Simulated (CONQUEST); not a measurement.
# SrO under changes of volume

One of the cells (16.901 Å³/atom); the others are scaled copies at fixed shape and fractional positions:

```
Sr O
1.0
     3.62930    0.00000    0.00000
     0.00000    3.62930    0.00000
     0.00000    0.00000    5.13260
Sr O
2 2
Direct
  0.00000 0.00000 0.50000
  0.50000 0.50000 0.00000
  0.00000 0.00000 0.00000
  0.50000 0.50000 0.50000
```

```yaml
Program: CONQUEST 1.3
Functional: PBEsol
Potentials_or_basis: PseudoDojo NC PBEsol, DZP, grid of 40 × 40 × 60 points
k_mesh: 7 × 7 × 5
Occupations: fermi-dirac, width 0.05 eV
Spin: no spin polarisation
```

```tsv
volume (Å³/atom)	energy over the lowest point (meV/atom)	pressure (GPa)	gap on the mesh (eV)
15.887	?	?	?
16.225	10.54	5.2	3.06
16.563	2.71	2.3	3.08
16.901	0.00	0.4	3.10
17.239	1.11	-1.3	3.11
17.577	5.36	-2.8	3.12
17.915	13.00	-4.7	3.13
```

Q: What does the run at 15.887 Å³/atom give?

A: Energy over the lowest point 23.82 meV/atom; pressure 7.5 GPa; gap on the mesh 3.04 eV.

Worked out: A Birch-Murnaghan fit of order 3 (a polynomial in V^(-2/3)) to the other rows has its minimum at 16.97 Å³/atom with B0 = V·E''(V) = 93 GPa and B' = 7.1. It gives 23.67 meV/atom at 15.887 Å³/atom, against the run's 23.82, and -dE/dV = 7.7 GPa, against 7.5. A straight line through the other rows of the gap, of slope 0.694 eV per unit of ln V, extrapolates to 3.05 eV, against the run's 3.04.

Energies are extrapolated to zero smearing.

Caveats: an odd mesh through Γ misses points on the zone boundary, where band edges often lie; the basis of atomic orbitals isn't converged, which shifts pressures, moduli and gaps; the run breaks the cell's symmetry a little (some runs). Spin-orbit coupling on Sr is left out.

Cost: 7 timed runs behind this (PBEsol equation of state) took 98 s to 2 min of wall time each (median 1.8 min), on one thread of Intel Xeon 6975P-C (Granite Rapids). Launch command: `OMP_NUM_THREADS=1 Conquest`. The hosts were shared with other jobs.
